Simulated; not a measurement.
Wanted: the native input for a run.

```yaml
Task: single point
Functional: PBE
Potentials_or_basis: built-in PAW
Cutoff: "420 eV (not typed: the program's choice for these potentials)"
k_mesh: 6 × 6 × 6
Occupations: fermi-dirac, width 0.05 eV
Spin: collinear spin, ferromagnetic start
Starting_moments: "[0.0, 1.2666666667, 1.2666666667, 1.2666666667] μB"
Fixed_moment: 3.8 μB
```

Ni3Ge:

```
Ge Ni
1.0
     3.53033    0.00000    0.00000
     0.00000    3.53033    0.00000
     0.00000    0.00000    3.53033
Ge Ni
1 3
Direct
  0.00000 0.00000 0.00000
  0.50000 0.50000 0.00000
  0.00000 0.50000 0.50000
  0.50000 0.00000 0.50000
```

The cell comes from a database or a generator and needn't be the stable form of this composition.

One way to write it, as run:

input.yaml

```yaml
crystal:
  lattice:
    - [3.5303341067, 0.0, 0.0]
    - [0.0, 3.5303341067, 0.0]
    - [0.0, 0.0, 3.5303341067]
  atoms:
    - { symbol: Ge, position: [0.0, 0.0, 0.0] }
    - { symbol: Ni, position: [0.5, 0.5, 0.0], spin: 1.2666666667 }
    - { symbol: Ni, position: [0.0, 0.5, 0.5], spin: 1.2666666667 }
    - { symbol: Ni, position: [0.5, 0.0, 0.5], spin: 1.2666666667 }
hamiltonian:
  xc: pbe
  pseudopotentials: { kind: paw }
magnetization:
  spin_polarized: true
  initial_magnetization: 3.8
  spin_locking: { lock_magnetization: hard }
kpoints:
  mp_grid: { grid: [6, 6, 6] }
scf:
  occupations: { method: fermi_dirac, width: 0.05 }
  lower_state_search: "off"
output:
  forces: true
  stress: true
  eigenvalues: true
  write_density: true
  write_potential: true
  elf: true
  volumetric_format: npy
```

Potentials or basis: built-in PAW.

Command:

```bash
$ dft run input.yaml --threads 2 --pin off --max-ram 5632MiB --backend cpu --events-out ev --progress --plain --runs-dir out
```

It gave:

The pressure is 21.8 GPa and the net moment is 3.80 μB per cell. The absolute moment is 3.80 μB per cell and the site moments are Ge +0.24; Ni +1.10 μB.

Caveat: the total moment is fixed, so each spin has its own Fermi level; the thresholds are loose for stress.

Run time: 4.8 s on 2 threads of Arm Neoverse V1 (shared host), peak memory 0.36 GiB.
